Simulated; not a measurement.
The system is CuF2.

```xyz
3
Lattice="3.7470 0.0000 0.0000 0.0000 3.7470 0.0000 0.0000 0.0000 3.6073" Properties=species:S:1:pos:R:3 pbc="T T T"
Cu    0.0000    0.0000    0.0000
F     0.0000    1.8735    0.0000
F     1.8735    0.0000    0.0000
```

The cell comes from a database or a generator and needn't be the stable form of this composition.

Base run:

| Item | Value |
| --- | --- |
| Program | unnamed code |
| Functional | PBEsol |
| Potentials or basis | all-electron LAPW, scalar-relativistic |
| Cutoff | 456 eV (chosen from the basis error) |
| Basis error allowed | 0.002 eV/atom |
| k mesh | 7 × 7 × 7 |
| Occupations | fermi-dirac, width 0.05 eV |
| Spin | no spin polarisation |

Its results: band gap on the k mesh none (metal or under the smearing width); pressure -3.1 GPa.

**Question.** The run is repeated on the same cell with these changes: hubbard terms from none to Cu d U = 8 eV. What comes out?

**Answer.** Band gap on the k mesh none (metal or under the smearing width); pressure -1.5 GPa.

Caveats: an odd number of electrons without spin polarisation forces a metal; a magnetic or distorted state may lie lower; the run has no spin polarisation; semilocal functionals often make such compounds metallic where correlation or magnetic order opens a gap, which also shifts bond lengths (some runs); U is the effective U less J, on atomic orbitals that reach past the spheres (some runs); U without spin polarisation on a metal has little footing (some runs).

Of two timed runs behind this (inputs of 3 atoms), the shorter took 11 s of wall time and the longer 13 s, on 2 threads of Arm Neoverse V2. Launch command: `dft run input.yaml --threads 2 --pin off --max-ram 8192MiB --backend cpu --events-out ev --progress --plain --runs-dir out`. The hosts were shared, and the program was a development build.
